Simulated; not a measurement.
The following input was run with an electronic-structure code.

```yaml
crystal:
  lattice:
    - [2.0273717651, 1.1705036343, 6.6343427726]
    - [-2.0273717651, 1.1705036343, 6.6343427726]
    - [0.0, -2.3410072687, 6.6343427726]
  atoms:
    - { symbol: In, position: [0.500247, 0.500247, 0.500247] }
    - { symbol: Ga, position: [0.000219, 0.000219, 0.000219] }
    - { symbol: P, position: [0.119575, 0.119575, 0.119575] }
    - { symbol: P, position: [0.629958, 0.629958, 0.629958] }
basis:
  ecutwfc: 420
kpoints:
  mp_grid: { grid: [6, 6, 6] }
hamiltonian:
  xc: pbesol
scf:
  occupations: { method: gaussian, width: 0.1 }
output:
  forces: true
  stress: true
  eigenvalues: true
```

Command:
```bash
dft run input.yaml --threads 1 --pin off --max-ram 2560MiB --backend cpu --events-out ev --progress --plain --runs-dir out
```

All numbers below come from an electronic-structure code, DFT PBEsol, scalar-relativistic, plane waves, PAW.

Abridged output:

```
Pseudopotentials: kind: paw
Pseudopotential: In, paw, valence charge 13, recommended cutoff 420 eV (normal)
Pseudopotential: Ga, paw, valence charge 13, recommended cutoff 420 eV (normal)
Pseudopotential: P, paw, valence charge 5, recommended cutoff 420 eV (normal)
Functional definition: PBEsol
Crystal: 4 atoms, lattice volume = 94.462 Å³
Basis set: ecut = 420 eV, 1853 PW (Γ), FFT grids on a1−a3, a2−a3, a3, exchange–correlation on 60×60×96 points (8 copies of the dense FFT grid, shifted against one another)
Bands: 22, of which v1, the nominal top of the filled ones, is band 18 counted from 1 (17 counted from 0)
Symmetry: 6 space group operations
Space group: R3m (ITA 160), of the structure as read, at distance tolerance 4.6e-5 Å
k-points: 32 of 216 (time reversal used)
Initial density: superposition of atomic densities (neutral atoms: chi_scale 0, normalization atom), corrected by the library's trained network
Initial wavefunctions: pseudopotential atomic-orbital guess
Functional: x = pbesol(κ = 0.804, μ = 0.12345679), c = pbesol(β = 0.046)
SCF iter   1: F=—  HF=-10749.748553 eV  |F-HF|=—  |Δ(HF+E_count)|=         —  Δρ=4.82e-3  dr2=3.84e-2  ethr=1.77e-3  ⟨swp⟩=6.2  Hψ=3612  notcnv=0
SCF iter   2: F=—  HF=-10749.735019 eV  |F-HF|=—  |Δ(HF+E_count)|=   1.35e-2  Δρ=2.17e-3  dr2=6.97e-3  ethr=1.07e-4  ⟨swp⟩=2.0  Hψ=1117  notcnv=0
SCF iter   3: F=—  HF=-10749.733547 eV  |F-HF|=—  |Δ(HF+E_count)|=   1.47e-3  Δρ=6.82e-4  dr2=5.01e-4  ethr=1.94e-5  ⟨swp⟩=2.0  Hψ=1280  notcnv=0
SCF iter   4: F=—  HF=-10749.733506 eV  |F-HF|=—  |Δ(HF+E_count)|=   4.07e-5  Δρ=3.16e-4  dr2=1.55e-4  ethr=1.39e-6  ⟨swp⟩=2.0  Hψ=1280  notcnv=0
SCF iter   5: F=—  HF=-10749.733548 eV  |F-HF|=—  |Δ(HF+E_count)|=   4.25e-5  Δρ=1.16e-4  dr2=1.89e-5  ethr=4.31e-7  ⟨swp⟩=2.0  Hψ=1282  notcnv=0
SCF iter   6: F=—  HF=-10749.733559 eV  |F-HF|=—  |Δ(HF+E_count)|=   1.08e-5  Δρ=3.97e-5  dr2=1.85e-6  ethr=5.25e-8  ⟨swp⟩=2.0  Hψ=1283  notcnv=0
SCF iter   7: F=—  HF=-10749.733562 eV  |F-HF|=—  |Δ(HF+E_count)|=   2.43e-6  Δρ=9.51e-6  dr2=1.13e-7  ethr=5.14e-9  ⟨swp⟩=2.0  Hψ=1285  notcnv=0
SCF iter   8: F=-10749.733562 eV  HF=-10749.733562 eV  |F-HF|=2.03e-9  |Δ(HF+E_count)|=   1.14e-7  Δρ=2.60e-6  dr2=1.02e-8  ethr=2.78e-10  ⟨swp⟩=7.5  Hψ=3397  notcnv=0
SCF 1 converged in 8 iterations: F = -10749.733562 eV  dr2 = 1.02e-8
SCF converged after 8 iterations
Free energy (F): -10749.733562 eV
Harris-Foulkes:  -10749.733562 eV  (|F-HF|=2.03e-9)
Internal energy: -10749.733559 eV  (E = F + TS)
E sigma→0 (E₀):  -10749.733560 eV
Entropy (-TS):   -0.000002 eV (-0.001 meV/atom)
Fermi energy:    6.791736 eV
--- Per-component energies (eV) ---
  E_band       = -128.647095
  E_kinetic    = 497.173893
  E_local      = -3667.334883  (includes V_loc(G=0)·N_el)
  E_nonlocal   = 862.930877
  E_hartree    = 1593.936339
  E_xc         = -402.385816
  E_vxc        = -277.369596  (∫ρ·V_xc dr)
  E_paw        = -7143.325045  (= ΣΔE_a)
  E_vpaw       = -731.917225  (= ΣTr[D̂ρ^β])
  E_aug_tail   = -0.000082  (compensation charges beyond the density's cutoff)
  E_ewald      = -2491.919914
  E_core_change = 1.191072  (= ΣΔE_core)
  E_smearing   = -0.000002  (= −TS)
--- Forces (eV/Å), atoms counted from 1 ---
  atom   1  In     0.00000000     0.00000000     0.03608239
  atom   2  Ga     0.00000000     0.00000000     0.01063945
  atom   3  P      0.00000000     0.00000000     0.00663761
  atom   4  P      0.00000000     0.00000000    -0.05334366
--- Stress (GPa, compression-positive) ---
       -2.580066       0.000000       0.000000
        0.000000      -2.580066       0.000000
        0.000000       0.000000      -2.673313
  P = ⅓ Tr σ = -2.6111 GPa (-26.111 kbar)
--- Band table (eV; the first three rows and the last of 32) ---
  k-point 0: bands = ["-8.1570", "-8.0981", "-8.0981", "-8.0402", "-8.0402", "-7.6362", "-7.5797", "-7.5797", "-7.4372", "-7.4372", "-5.2753", "-3.4644", "0.4141", "5.3773", "5.3773", "6.3628", "6.5459", "6.5459", "7.0239", "8.0532", "10.2918", "10.2918"]
  k-point 1: bands = ["-8.1546", "-8.1059", "-8.0919", "-8.0430", "-8.0392", "-7.6509", "-7.5775", "-7.5628", "-7.4469", "-7.4347", "-4.9833", "-3.2767", "0.5723", "3.8268", "4.6414", "5.0724", "5.9817", "6.0242", "8.4470", "9.1490", "9.9778", "10.8321"]
  k-point 2: bands = ["-8.1545", "-8.1171", "-8.0808", "-8.0482", "-8.0358", "-7.6995", "-7.5525", "-7.5349", "-7.4626", "-7.4231", "-4.1893", "-2.9147", "0.6052", "2.3463", "2.9334", "4.6043", "4.8560", "5.2552", "8.5991", "9.4165", "10.1801", "11.7218"]
  k-point 31: bands = ["-8.1550", "-8.0975", "-8.0975", "-8.0397", "-8.0397", "-7.6420", "-7.5808", "-7.5808", "-7.4376", "-7.4376", "-4.7271", "-4.4194", "2.6408", "2.9826", "5.5917", "5.5917", "6.1657", "6.1657", "7.6109", "8.7712", "10.7672", "10.7672"]
```

Self-consistency was reached.

It took 6.9 s on 1 thread of Arm Neoverse V2 (shared host), peak memory 0.35 GiB.

The k mesh is coarse.